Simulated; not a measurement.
# SrClF: what symmetry allows forces and stress to be

```
Sr Cl F
1.0
     4.13952    0.00000    0.00000
     0.00000    4.13952    0.00000
     0.00000    0.00000    6.77212
Sr Cl F
2 2 2
Direct
  0.50000 0.00000 0.13990
  0.00000 0.50000 0.86010
  0.50000 0.00000 0.63405
  0.00000 0.50000 0.36595
  0.00000 0.00000 0.00000
  0.50000 0.50000 0.00000
```

Level of theory: DFT PBEsol, scalar-relativistic, plane waves, PAW.

Cutoff 420 eV; k points 6×6×4 on the computed 6-atom cell (Γ-centred); Gaussian smearing, width 0.02 eV; no spin polarisation.

This distorted cell has space group P4/nmm, with 16 operations.

Task: Without a calculation: in which directions can each atom feel a force?

Result: A force must be left unchanged by every operation that keeps its atom in place, so it lies in the space that those operations leave fixed. Atoms that the group maps onto each other feel forces of one size.
```csv
atom,site symmetry,operations at the site,equivalent to atom,allowed force (Cartesian)
Sr1,4mm,8,1,"along (0.00, 0.00, 1.00)"
Sr2,4mm,8,1,"along (0.00, 0.00, 1.00)"
Cl3,4mm,8,3,"along (0.00, 0.00, 1.00)"
Cl4,4mm,8,3,"along (0.00, 0.00, 1.00)"
F5,-4m2,8,5,none
F6,-4m2,8,5,none
```

That leaves 2 independent force components of 18. A relaxation in this cell that keeps the symmetry moves the atoms in these directions alone.

Task: And the stress tensor?

Result: It must be invariant under the point group, which leaves 2 independent components: yz, xz, xy vanish; xx = yy.

Task: Do the computed values obey this?

Result: Yes. Forces (eV/Å):
```
Sr1  0.000  0.000  3.657
Sr2  0.000  0.000 -3.657
Cl3  0.000  0.000  0.934
Cl4  0.000  0.000 -0.934
F5   0.000  0.000  0.000
F6   0.000  0.000  0.000
```

Stress (GPa, compression positive, xx yy zz yz xz xy): 10.49 10.49 1.45 0.00 0.00 0.00. The program imposes the same operations on density, forces and stress, so this confirms the analysis and is no independent test of the calculation.

Time and hardware: the PBEsol single point behind this (6 atoms in its input) took 5.1 s on one thread (processor not recorded). The program was a development build.
